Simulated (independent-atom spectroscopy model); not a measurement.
**Characterising ZnCu2SnTe4 on paper**

What would one expect for ZnCu2SnTe4? Wanted: its X-ray refractive index, its fluorescence spectrum, its core-loss edges and its thin-foil X-ray spectrum.

Program: independent-atom spectroscopy model, version 2. Model: independent atoms, textbook formulas over atomic cross sections; no chemical shifts or fine structure; level and line energies, yields and scattering factors come from tables. All values are calculated, but those marked as tabulated.

## 1. The sample

- formula: ZnCu2SnTe4
- density: 5.799 g/cm³ (from a DFT-relaxed cell)
- molar mass: 821.58 g/mol
- atoms per volume: 34.0 per nm³

| element | atoms (%) | mass (%) |
| --- | --- | --- |
| Zn | 12.5 | 8.0 |
| Cu | 25.0 | 15.5 |
| Sn | 12.5 | 14.4 |
| Te | 50.0 | 62.1 |

## 2. δ and β against photon energy

Model: refractive index n = 1 - delta + i beta from Henke atomic scattering factors, independent atoms (rough under about 100 eV); 1/e length of the intensity, critical angle sqrt(2 delta) where beta is under 0.3 delta.

Settings:

```json
{
  "elements": ["Zn", "Cu", "Sn", "Te"],
  "counts": [1, 2, 1, 4],
  "density": 5.799,
  "photon_energy": [524.9, 609.0, 676.8, 1740.0, 6403.8, 7740.0, 9251.7, 16500.0, 21000.0]
}
```

Units: density in g/cm³, photon_energy in eV.

Values from the result record (blanks as "-"):

```text
status: converged
delta: [0.00098398, 0.00097089, 0.0010836, 0.00030697, 2.4052e-05, 1.6653e-05, 1.1584e-05, 3.7148e-06, 2.2794e-06]
beta: [0.0006391, 0.0014551, 0.0010517, 8.691e-05, 3.5809e-06, 1.8007e-06, 1.1527e-06, 1.4879e-07, 5.9748e-08]
attenuation_length [um]: [0.29411, 0.11134, 0.13862, 0.65244, 4.3025, 7.079, 9.2512, 40.187, 78.635]
critical_angle [deg]: ["-", "-", "-", 1.4197, 0.39738, 0.33066, 0.27578, 0.15617, 0.12233]
electron_density [1/A^3]: 1.4708
```

The same by photon energy:

| energy (eV) | λ (nm) | δ | β | β/δ | 1/e length (μm) |
| --- | --- | --- | --- | --- | --- |
| 524.90 | 2.362 | 9.84e-04 | 6.39e-04 | 0.65 | 0.294 |
| 609.00 | 2.036 | 9.71e-04 | 0.00146 | 1.5 | 0.111 |
| 676.80 | 1.832 | 0.00108 | 0.00105 | 0.97 | 0.139 |
| 1740.0 | 0.7126 | 3.07e-04 | 8.69e-05 | 0.28 | 0.652 |
| 6403.8 | 0.1936 | 2.41e-05 | 3.58e-06 | 0.15 | 4.30 |
| 7740.0 | 0.1602 | 1.67e-05 | 1.80e-06 | 0.11 | 7.08 |
| 9251.7 | 0.1340 | 1.16e-05 | 1.15e-06 | 0.10 | 9.25 |
| 16500 | 0.07514 | 3.71e-06 | 1.49e-07 | 0.040 | 40.2 |
| 21000 | 0.05904 | 2.28e-06 | 5.97e-08 | 0.026 | 78.6 |

## 3. X-ray fluorescence of a thick sample

Model: primary fluorescence of a thick sample under monochromatic X-rays (Sherman equation, cascade cross sections of xraylib); no secondary enhancement or detector response; lines over 1 keV and 0.3 percent, close pairs merged; depth is the 1/e depth of the way in and out.

Settings:

```json
{
  "elements": ["Zn", "Cu", "Sn", "Te"],
  "counts": [1, 2, 1, 4],
  "density": 5.799,
  "photon_energy": 12.0,
  "incidence_angle": 30,
  "take_off_angle": 60
}
```

Units: density in g/cm³, photon_energy in keV, incidence_angle in degrees, take_off_angle in degrees.

Values from the result record (blanks as "-"):

```text
status: converged
line_element: ["Te", "Sn", "Sn", "Sn", "Te", "Sn", "Te", "Te", "Te", "Te", "Te", "Cu", "Zn", "Cu", "Zn"]
line_name: ["Ll", "La1+2", "Lb1", "Lb3+4", "La1+2", "Lb2+15", "Lb1", "Lb3+4", "Lb2+15", "Lg1", "Lg2+3", "Ka1+2", "Ka1+2", "Kb1+3", "Kb1+3"]
line_energy [keV]: [3.3354, 3.4431, 3.6628, 3.7343, 3.7682, 3.9049, 4.0295, 4.1009, 4.3016, 4.5722, 4.829, 8.0411, 8.6311, 8.9053, 9.572]
line_intensity [% of strongest]: [0.4575, 2.6356, 1.4437, 0.92103, 15.17, 0.39079, 8.1022, 4.511, 2.003, 0.78821, 0.6086, 100.0, 65.955, 15.377, 9.3002]
line_depth [um]: [2.1178, 2.2492, 2.519, 2.607, 2.6487, 2.8164, 2.5148, 2.5971, 2.6225, 1.7987, 1.6807, 3.8217, 4.2159, 4.3904, 4.3423]
```

Spectrum (XRF), without widths or background.

```
    Te Lℓ 3.335     0.458 
 Sn Lα1+2 3.443      2.64 #
   Sn Lβ1 3.663      1.44 
 Sn Lβ3+4 3.734     0.921 
 Te Lα1+2 3.768      15.2 #####
Sn Lβ2+15 3.905     0.391 
   Te Lβ1 4.029      8.10 ###
 Te Lβ3+4 4.101      4.51 #
Te Lβ2+15 4.302      2.00 #
   Te Lγ1 4.572     0.788 
 Te Lγ2+3 4.829     0.609 
 Cu Kα1+2 8.041       100 ################################
 Zn Kα1+2 8.631      66.0 #####################
 Cu Kβ1+3 8.905      15.4 #####
 Zn Kβ1+3 9.572      9.30 ###
```
(% of the strongest)

## 4. Core-loss edges

Model: core-loss signal of a thin specimen = atoms x partial cross section (first Born, Dirac-Hartree-Slater continuum), each subshell from its own tabulated edge; single scattering, no white lines; K, p, d and f edges from 35 to 3200 eV, the lower partner alone where a pair is split widely.

Settings:

```json
{
  "elements": ["Zn", "Cu", "Sn", "Te"],
  "counts": [1, 2, 1, 4],
  "density": 5.799,
  "beam_energy": 100,
  "collection_angle": 10,
  "window": 50
}
```

Units: density in g/cm³, beam_energy in keV, collection_angle in mrad, window in eV.

Values from the result record (blanks as "-"):

```text
status: converged
edge_element: ["Te", "Cu", "Sn", "Zn", "Te", "Sn", "Te", "Te", "Cu"]
edge_name: ["N45", "M23", "N23", "M23", "N23", "M45", "M45", "M3", "L3"]
edge_energy [eV]: [40.4, 75.1, 83.6, 88.6, 103.3, 484.9, 573.0, 820.8, 932.7]
edge_cross_section [b]: [853620.0, 18680.0, 16566.0, 12019.0, 10704.0, 4540.3, 5173.3, 244.02, 400.52]
edge_signal [% of strongest]: [100.0, 1.0941, 0.48518, 0.352, 1.254, 0.13297, 0.60605, 0.028587, 0.02346]
```

Spectrum (EELS); heights are relative areas.

```
Te N45 40.40       100 ################################
Cu M23 75.10      1.09 ################
Sn N23 83.60     0.485 #############
Zn M23 88.60     0.352 ############
Te N23 103.3      1.25 #################
Sn M45 484.9     0.133 #########
Te M45 573.0     0.606 ##############
 Te M3 820.8    0.0286 ###
 Cu L3 932.7    0.0235 ##
```
(bars on a logarithmic scale, % of the strongest)

## 5. Thin-foil X-ray spectrum

Model: thin-foil X-ray emission: photons = atoms x relativistic binary-encounter-Bethe cross section (averaged denominator) with Coster-Kronig feeding x tabulated yield and branching; no absorption or detector response; main K, L (from Ca) and M (from Gd) lines over 0.5 percent, close pairs merged.

Settings:

```json
{
  "elements": ["Zn", "Cu", "Sn", "Te"],
  "counts": [1, 2, 1, 4],
  "density": 5.799,
  "beam_energy": 100.0,
  "range_end": 40
}
```

Units: density in g/cm³, beam_energy in keV, range_end in keV.

Values from the result record (blanks as "-"):

```text
status: converged
line_element: ["Cu", "Cu", "Zn", "Zn", "Cu", "Cu", "Zn", "Cu", "Zn", "Zn", "Sn", "Te", "Sn", "Te", "Sn", "Sn", "Te", "Sn", "Te", "Te", "Sn", "Te", "Te", "Sn", "Te", "Te", "Cu", "Zn", "Cu", "Zn", "Sn", "Sn", "Te", "Te", "Sn", "Te", "Te"]
line_name: ["Ll", "Ln", "Ll", "Ln", "La1+2", "Lb1", "La1+2", "Lb3+4", "Lb1", "Lb3+4", "Ll", "Ll", "La1+2", "Ln", "Lb1", "Lb3+4", "La1+2", "Lb2+15", "Lb1", "Lb3+4", "Lg1", "Lb6", "Lb2+15", "Lg2+3", "Lg1", "Lg2+3", "Ka1+2", "Ka1+2", "Kb1+3", "Kb1+3", "Ka2", "Ka1", "Ka2", "Ka1", "Kb1+3", "Kb1+3", "Kb2"]
line_energy [keV]: [0.8113, 0.8312, 0.8838, 0.9069, 0.9295, 0.9494, 1.0116, 1.0225, 1.0347, 1.107, 3.045, 3.3354, 3.4431, 3.606, 3.6628, 3.7343, 3.7682, 3.9049, 4.0295, 4.1009, 4.1322, 4.1731, 4.3016, 4.3761, 4.5722, 4.829, 8.0411, 8.6311, 8.9053, 9.572, 25.044, 25.271, 27.202, 27.472, 28.471, 30.978, 31.704]
line_intensity [% of strongest]: [3.6271, 0.85267, 1.6169, 0.57393, 58.31, 14.976, 28.653, 2.9349, 11.15, 1.4893, 1.0038, 3.7719, 26.807, 1.2743, 11.303, 4.6974, 100.0, 3.1743, 44.895, 18.343, 1.3652, 0.79255, 13.336, 0.92706, 6.1065, 3.8241, 48.342, 23.122, 6.4706, 3.1655, 1.9187, 3.5884, 6.4842, 12.06, 1.0092, 3.4508, 0.68288]
```

Spectrum (EDX), without widths or background.

```
   Cu Lℓ 0.8113      3.63 #
   Cu Lη 0.8312     0.853 
   Zn Lℓ 0.8838      1.62 #
   Zn Lη 0.9069     0.574 
Cu Lα1+2 0.9295      58.3 ###################
  Cu Lβ1 0.9494      15.0 #####
 Zn Lα1+2 1.012      28.7 #########
 Cu Lβ3+4 1.022      2.93 #
   Zn Lβ1 1.035      11.1 ####
 Zn Lβ3+4 1.107      1.49 
    Sn Lℓ 3.045      1.00 
    Te Lℓ 3.335      3.77 #
 Sn Lα1+2 3.443      26.8 #########
    Te Lη 3.606      1.27 
   Sn Lβ1 3.663      11.3 ####
 Sn Lβ3+4 3.734      4.70 ##
 Te Lα1+2 3.768       100 ################################
Sn Lβ2+15 3.905      3.17 #
   Te Lβ1 4.029      44.9 ##############
 Te Lβ3+4 4.101      18.3 ######
   Sn Lγ1 4.132      1.37 
   Te Lβ6 4.173     0.793 
Te Lβ2+15 4.302      13.3 ####
 Sn Lγ2+3 4.376     0.927 
   Te Lγ1 4.572      6.11 ##
 Te Lγ2+3 4.829      3.82 #
 Cu Kα1+2 8.041      48.3 ###############
 Zn Kα1+2 8.631      23.1 #######
 Cu Kβ1+3 8.905      6.47 ##
 Zn Kβ1+3 9.572      3.17 #
   Sn Kα2 25.04      1.92 #
   Sn Kα1 25.27      3.59 #
   Te Kα2 27.20      6.48 ##
   Te Kα1 27.47      12.1 ####
 Sn Kβ1+3 28.47      1.01 
 Te Kβ1+3 30.98      3.45 #
   Te Kβ2 31.70     0.683
```
(% of the strongest)

## 6. Results

| quantity | value |
| --- | --- |
| δ, β at 21000 eV | 2.28e-06, 5.97e-08 |
| 1/e length at 21000 eV | 78.6 μm |
| critical angle there | 0.122° |
| strongest fluorescence line | Cu Kα1+2, 8.041 keV |
| depth of that line | 3.82 μm |
| strongest loss edge | Te N45, 40.40 eV |
| strongest thin-foil line | Te Lα1+2, 3.768 keV |

In words: β rises between 524.9 and 609.0 eV, so an absorption edge lies between them. The strongest feature of the fluorescence is Cu Kα1+2 at 8.041 keV. With 25 % of the atoms, Cu carries 51 % of the listed signal. The strongest feature of the loss spectrum is Te N45 at 40.40 eV. With 50 % of the atoms, Te carries 98 % of the listed signal. Giant resonances, which reshape such edges, are outside the model. In the thin-foil spectrum the strongest is Te Lα1+2 at 3.768 keV; Te gives 45 % of the summed signal with 50 % of the atoms. Cu Lα1+2 and Zn Lα1+2 lie only 82 eV apart and may overlap, as may others. Bonding is absent from the model, so shifts and fine structure near edges are missing.
